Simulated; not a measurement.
## Ag₂F under pressure

Computed with an electronic-structure code, DFT r2SCAN, scalar-relativistic, plane waves, PAW. Settings: 500 eV cutoff, 18×18×8 k-mesh, Gaussian smearing of 0.10 eV, no spin polarisation.

The relaxed crystal:

```yaml
crystal:
  lattice:
    - [2.99600, 0.00000, 0.00000]
    - [-1.49800, 2.59461, 0.00000]
    - [0.00000, 0.00000, 5.72190]
  atoms:
    - { symbol: Ag, position: [0.66667, 0.33333, 0.30680] }
    - { symbol: Ag, position: [0.33333, 0.66667, 0.69320] }
    - { symbol: F, position: [0.00000, 0.00000, 0.00000] }
```

Cell and atoms are relaxed at each pressure within the symmetry of the start, at zero temperature, so transitions that lower the symmetry aren't seen. The k-mesh given is that at zero pressure and may differ at others. a, b and c are the lengths of the cell vectors above.

A cell with an odd number of electrons and no spin polarisation is a metal by construction and may be lower with spin.

| P (GPa) | V (Å³/atom) | V/V0 | a (Å) | b (Å) | c (Å) |
| --- | --- | --- | --- | --- | --- |
| -3 | 15.39 | 1.038 | 3.051 | 3.051 | 5.728 |
| 0 | 14.83 | 1.000 | 2.996 | 2.996 | 5.722 |
| 3 | 14.38 | 0.970 | 2.953 | 2.953 | 5.714 |
| 8 | 13.79 | 0.930 | 2.896 | 2.896 | 5.695 |
| 15 | 13.17 | 0.888 | 2.837 | 2.837 | 5.666 |
| 30 | 12.23 | 0.825 | 2.750 | 2.750 | 5.605 |
| 60 | 11.08 | 0.747 | 2.642 | 2.642 | 5.499 |

Problem. What bulk modulus and pressure derivative fit these points?

Solution. A third-order Birch–Murnaghan fit gives B0 = 90 GPa and B0' = 5.7.

Problem. Which cell vector or vectors give way most up to 60 GPa?

Solution. a and b: the changes are a -11.8 %, b -11.8 %, c -3.9 %.

Cost: 7 of the runs behind this (inputs of 3 atoms) needed 38 s to 2.2 min of wall time each (median 45 s), on one thread (processor not recorded). For example: r2SCAN cell relaxation, 2.2 min. The program was a development build.
